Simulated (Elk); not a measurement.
BP:

```
CELL_PARAMETERS angstrom
0.00000 2.26900 2.26900
2.26900 0.00000 2.26900
2.26900 2.26900 0.00000
ATOMIC_POSITIONS crystal
P 0.75000 0.75000 0.75000
B 0.00000 0.00000 0.00000
```

Base run:

```yaml
Program: Elk 11.2.3 (patched build)
Functional: PBE
Potentials_or_basis: APW+lo converged
rgkmax: 10
k_mesh: 10 × 10 × 10
Occupations: fermi-dirac, width 0.05 eV
Spin: no spin polarisation
```

Its results: band gap on the k mesh 1.25 eV, indirect (least direct gap 3.41 eV).

The run is repeated on the same cell with these changes: functional from PBE to PBEsol; muffin-tin radii from B 1.56, P 1.9 bohr to P 1.9, B 1.56 bohr. What comes out?

Band gap on the k mesh 1.14 eV, indirect (least direct gap 3.37 eV).

A k mesh can miss the band edges.

Not every run made on this cell is shown here.

Timing: of two timed runs behind this (inputs of 2 atoms), the shorter took 69 s of wall time and the longer 1.8 min, on 4 threads of Arm Neoverse V2 or Intel Xeon 6975P-C (Granite Rapids). The hosts were shared, so the times are rough.
